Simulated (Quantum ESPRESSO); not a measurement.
Crystal: Mo2C.

```xyz
3
Lattice="3.0560 0.0000 0.0000 -1.5280 2.6466 0.0000 0.0000 0.0000 4.6390" Properties=species:S:1:pos:R:3 pbc="T T T"
Mo    1.5280    0.8822    3.4803
Mo    0.0000    1.7644    1.1587
C     0.0000    0.0000    2.3195
```

The cell comes from a database or a generator and needn't be the stable form of this composition.

```yaml
Program: Quantum ESPRESSO 7.5
Task: single point
Functional: PBE
Potentials_or_basis: SSSP 1.3 efficiency PBE
Cutoff: 816 eV
Density_cutoff: 5987 eV
k_mesh: 10 × 10 × 6
Occupations: fermi-dirac, width 0.05 eV
Spin: no spin polarisation
```

On this cell: pressure 1.8 GPa; largest force 0.059 eV/Å; band gap on the k mesh none (metal or under the smearing width).

The same run follows on a disturbed copy (atoms moved at random, drawn with an rms of 0.05 Å):

```
Mo C
1.0
     3.05605    0.00000    0.00000
    -1.52802    2.64662    0.00000
     0.00000    0.00000    4.63896
Mo C
2 1
Direct
  0.66399 0.32570 0.75906
  0.33366 0.67430 0.24606
  0.01016 0.01320 0.50049
```

What changes?

The energy (extrapolated to zero smearing) moves by +11.8 meV/atom; pressure -0.2 GPa; largest force 0.937 eV/Å; band gap on the k mesh none (metal or under the smearing width).

Forces in eV/Å, atoms in the order of the input:
```
Mo   0.030  0.430 -0.832
Mo   0.174  0.018  0.710
C   -0.204 -0.449  0.122
```

Stress tensor (GPa, compression positive):
```
-0.86 -0.16 -0.42
-0.16 -1.52  1.12
-0.42  1.12  1.73
```

Cost: of two timed runs behind this (PBE single point; inputs of 3 atoms), the shorter needed 42 s of wall time and the longer 2.9 min, on one thread of Arm Neoverse V2. Launch command of the longer: `OMP_NUM_THREADS=1 pw.x -in pw.in > pw.out`. The hosts were shared, so the times are rough.
